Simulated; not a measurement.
TiNi:

```xyz
4
Lattice="2.8837 0.0000 0.0000 0.0000 4.1062 0.0000 -0.6446 0.0000 4.6227" Properties=species:S:1:pos:R:3 pbc="T T T"
Ni   -0.0011    3.0796    0.8080
Ni    2.2402    1.0266    3.8146
Ti    1.5161    1.0266    1.3017
Ti    0.7230    3.0796    3.3209
```

Base run:

```yaml
Program: an electronic-structure code
Functional: PBEsol
Potentials_or_basis: built-in PAW
Cutoff: "420 eV (not typed: the program's choice for these potentials)"
k_mesh: 8 × 6 × 5
Occupations: fermi-dirac, width 0.05 eV
Spin: collinear spin, ferromagnetic start
Starting_moments: "[1.25, 1.25, 1.25, 1.25] μB"
Fixed_moment: 5 μB
```

Its results: pressure 2.6 GPa; site moments Ni +0.79; Ti +1.07 μB; largest force 0.934 eV/Å.

The run is repeated on the same cell with these changes: fixed moment from 5 μB to 4 μB; moments at the start from [1.25, 1.25, 1.25, 1.25] to [1.0, 1.0, 1.0, 1.0]. What comes out?

Pressure -0.6 GPa; site moments Ni +0.60; Ti +0.89 μB; largest force 0.631 eV/Å.

Caveats: the total moment is fixed, so each spin has its own Fermi level; the PAW data sets come from PBE, with cores solved anew for the run's functional, which leaves a small shift of forces and pressure; the thresholds are loose for stress.

Of two timed runs behind this (PBEsol single point; inputs of 4 atoms), the shorter took 23 s of wall time and the longer 35 s, on 2 threads of Intel Xeon at 2.5 GHz (Skylake/Cascade Lake). The hosts were shared, so the times are rough. The program was a development build.
